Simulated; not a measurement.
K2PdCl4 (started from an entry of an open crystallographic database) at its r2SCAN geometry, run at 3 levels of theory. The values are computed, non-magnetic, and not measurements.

The PBE+SOC input:
```yaml
crystal:
  lattice:
    - [7.0739715691, 0.0, 0.0]
    - [0.0, 7.0739715691, 0.0]
    - [0.0, 0.0, 4.0902283147]
  atoms:
    - { symbol: K, position: [0.0, 0.5, 0.5] }
    - { symbol: K, position: [0.5, 0.0, 0.5] }
    - { symbol: Pd, position: [0.0, 0.0, 0.0] }
    - { symbol: Cl, position: [0.2317535619, 0.2317535619, 0.0] }
    - { symbol: Cl, position: [0.7682464381, 0.2317535619, 0.0] }
    - { symbol: Cl, position: [0.7682464381, 0.7682464381, 0.0] }
    - { symbol: Cl, position: [0.2317535619, 0.7682464381, 0.0] }
kpoints:
  mp_grid: { grid: [4, 4, 6] }
  band_path:
    path:
      - [0.0, 0.0, 0.0]
      - [0.0, 0.5, 0.0]
      - [0.5, 0.5, 0.0]
      - [0.0, 0.0, 0.5]
      - [0.0, 0.5, 0.5]
      - [0.5, 0.5, 0.5]
    npoints: 1
hamiltonian:
  xc: pbe
scf:
  occupations: { method: fixed }
  n_extra_bands: 10
magnetization:
  noncollinear: true
  spin_orbit: true
output:
  forces: true
  stress: true
  eigenvalues: true
```

Main results, then, where recorded, the levels near the gap in eV from the Fermi energy (columns number the bands from 0), one row a point of the path (Γ, X, M, Z, R, A):
```
Crystal: 7 atoms, lattice volume = 204.679 Å³
Symmetry: 16 space group operations + 16 with time reversal
Magnetic group: BNS 123.340 (UNI 1000)
```
```
Basis set: ecut = 420 eV, 3977 PW (Γ)
k-points: 24 of 96
SCF converged after 10 iterations
Free energy (F): -14378.310554 eV
Fermi energy:    2.740809 eV
--- Forces (eV/Å), atoms counted from 1 ---
  atom   1  K       0.00000      0.00000      0.00000
  atom   2  K       0.00000      0.00000      0.00000
  atom   3  Pd      0.00000      0.00000      0.00000
  atom   4  Cl      0.06208      0.06208      0.00000
  atom   5  Cl    -0.06208      0.06208      0.00000
  atom   6  Cl    -0.06208    -0.06208      0.00000
  atom   7  Cl      0.06208    -0.06208      0.00000
--- Stress (GPa, compression-positive) ---
        0.994282       0.000000       0.000000
        0.000000       0.994282       0.000000
        0.000000       0.000000       0.938433
  P = ⅓ Tr σ = 0.9757 GPa (9.757 kbar)
```
```tsv
band_58	band_59	band_60	band_61	band_62	band_63	band_64	band_65	band_66	band_67	band_68	band_69
-0.858	-0.858	-0.209	-0.209	-0.102	-0.102	2.103	2.103	4.182	4.182	5.592	5.592
-0.634	-0.634	-0.201	-0.201	-0.068	-0.068	1.833	1.833	5.314	5.314	5.473	5.473
-0.369	-0.369	-0.168	-0.168	-0.038	-0.038	1.388	1.388	6.023	6.023	6.171	6.171
-0.539	-0.539	-0.292	-0.292	-0.052	-0.052	2.138	2.138	4.498	4.498	6.571	6.571
-0.536	-0.536	-0.310	-0.310	-0.014	-0.014	1.891	1.891	4.955	4.955	6.631	6.631
-0.508	-0.508	-0.282	-0.282	0.000	0.000	1.517	1.517	5.250	5.250	7.159	7.159
```

PBE+SOC gives an indirect gap of 1.39 eV, from A to M; the least direct gap is 1.43 eV at M.

Q: Another run on the same cell gave
```
Basis set: ecut = 420 eV, 3977 PW (Γ)
k-points: 9 of 16
hybrid outer 1: dexx = +2.641e-2 eV, tail = 9.59e-5 eV
hybrid outer 2: dexx = +2.067e-6 eV, tail = 8.00e-8 eV, Δε = 2.52e-3 eV, ΔF = 2.70e-3 eV/Å
hybrid SCF converged: 2 outer / 13 inner (+2 warm-up)
Free energy (F): -14383.650078 eV
Fermi energy:    1.384397 eV
--- Forces (eV/Å), atoms counted from 1 ---
  atom   1  K       0.00000      0.00000      0.00000
  atom   2  K       0.00000      0.00000      0.00000
  atom   3  Pd      0.00000      0.00000      0.00000
  atom   4  Cl    -0.09768    -0.09768      0.00000
  atom   5  Cl      0.09768    -0.09768      0.00000
  atom   6  Cl      0.09768      0.09768      0.00000
  atom   7  Cl    -0.09768      0.09768      0.00000
--- Stress (GPa, compression-positive) ---
        0.080421       0.000000       0.000000
        0.000000       0.080421       0.000000
        0.000000       0.000000       0.635650
  P = ⅓ Tr σ = 0.2655 GPa (2.655 kbar)
```
```tsv
band_29	band_30	band_31	band_32	band_33	band_34
-0.605	-0.067	-0.067	3.930	5.886	7.398
-0.579	-0.088	0.000	3.636	7.078	7.160
-0.255	-0.016	-0.016	3.150	7.838	7.948
-0.340	-0.340	-0.101	3.968	6.127	8.492
-0.455	-0.328	-0.032	3.700	6.601	8.324
-0.429	-0.345	-0.003	3.299	6.899	8.820
```
Which level of theory and mesh gave it?

A: It is HSE06, judged by the exchange loop and the size of the gap (a near hybrid could fit too), on 2×2×4; the blocks that differ from the first input, but for the band path:
```yaml
kpoints:
  mp_grid: { grid: [2, 2, 4] }
hamiltonian:
  xc: hse06
scf:
  occupations: { method: fixed }
  n_extra_bands: 5
```
(magnetization left out)
The HSE06 gap is indirect, 3.15 eV (X to M), below the direct gap of 3.17 eV at M. Least and direct gap differ so little that the kind isn't settled. The mean pressure at these positions is +0.3 GPa, compression counted positive. The stress of a hybrid is loosely converged here.

Q: Another run on the same cell gave
```
Basis set: ecut = 420 eV, 3977 PW (Γ)
k-points: 9 of 16
hybrid outer 1: dexx = +3.783e-2 eV, tail = 1.30e-4 eV
hybrid outer 2: dexx = +2.342e-6 eV, tail = 1.13e-7 eV, Δε = 2.53e-3 eV, ΔF = 1.15e-3 eV/Å
hybrid outer 3: dexx = +8.298e-9 eV, tail = 5.17e-9 eV, Δε = 2.57e-4 eV, ΔF = 2.00e-6 eV/Å
hybrid SCF converged: 3 outer / 17 inner (+2 warm-up)
Free energy (F): -14384.396000 eV
Fermi energy:    0.975812 eV
--- Forces (eV/Å), atoms counted from 1 ---
  atom   1  K       0.00000      0.00000      0.00000
  atom   2  K       0.00000      0.00000      0.00000
  atom   3  Pd      0.00000      0.00000      0.00000
  atom   4  Cl    -0.09775    -0.09775      0.00000
  atom   5  Cl      0.09775    -0.09775      0.00000
  atom   6  Cl      0.09775      0.09775      0.00000
  atom   7  Cl    -0.09775      0.09775      0.00000
--- Stress (GPa, compression-positive) ---
        0.054688       0.000000       0.000000
        0.000000       0.054688       0.000000
        0.000000       0.000000       0.594815
  P = ⅓ Tr σ = 0.2347 GPa (2.347 kbar)
```
```tsv
band_29	band_30	band_31	band_32	band_33	band_34
-0.596	-0.069	-0.069	4.709	6.643	8.157
-0.589	-0.089	0.000	4.411	7.841	7.922
-0.258	-0.015	-0.015	3.918	8.604	8.714
-0.345	-0.345	-0.106	4.746	6.873	9.270
-0.463	-0.333	-0.036	4.475	7.347	9.092
-0.437	-0.351	-0.007	4.070	7.645	9.584
```
Which level of theory and mesh gave it?

A: It is PBE0, judged by the exchange loop and the size of the gap (a near hybrid could fit too), on 2×2×4; the blocks that differ from the first input, but for the band path:
```yaml
kpoints:
  mp_grid: { grid: [2, 2, 4] }
hamiltonian:
  xc: pbe0
scf:
  occupations: { method: fixed }
  n_extra_bands: 5
```
(magnetization left out)
The PBE0 gap is indirect, 3.92 eV (X to M), below the direct gap of 3.93 eV at M. Least and direct gap differ so little that the kind isn't settled. The mean pressure at these positions is +0.2 GPa, compression counted positive. (The program warns that its thresholds are loose for a hybrid's stress.)

Small level splittings and stresses of the hybrids carry the error of their coarser meshes.

Totals of different functionals, or with and without spin-orbit coupling, can't be compared.

Only the levels marked +SOC include spin-orbit coupling.

The meshes of the hybrids are coarse, so their gaps aren't converged to the digits shown.

For some runs the program warns that the potential is rough where the density is thin, which bears on empty states near the vacuum.

Run times: 6 timed runs behind this (inputs of 7 atoms) took 11 to 91 s of wall time each (median 25 s), on 2 threads of AMD EPYC 7R13 (Zen 3), plus one NVIDIA H100 GPU for 3 of the runs. Among them: PBE band structure, 11 s on 2 threads; PBE relaxation, 19 s on 2 threads; HSE06 single point, 30 s on one NVIDIA H100 GPU, with 2 threads; r2SCAN relaxation, 44 s on 2 threads; PBE0 single point, 91 s on one NVIDIA H100 GPU, with 2 threads. The times give a sense of scale, and aren't a controlled comparison. The hosts were shared, so the times are rough. The program was a development build.
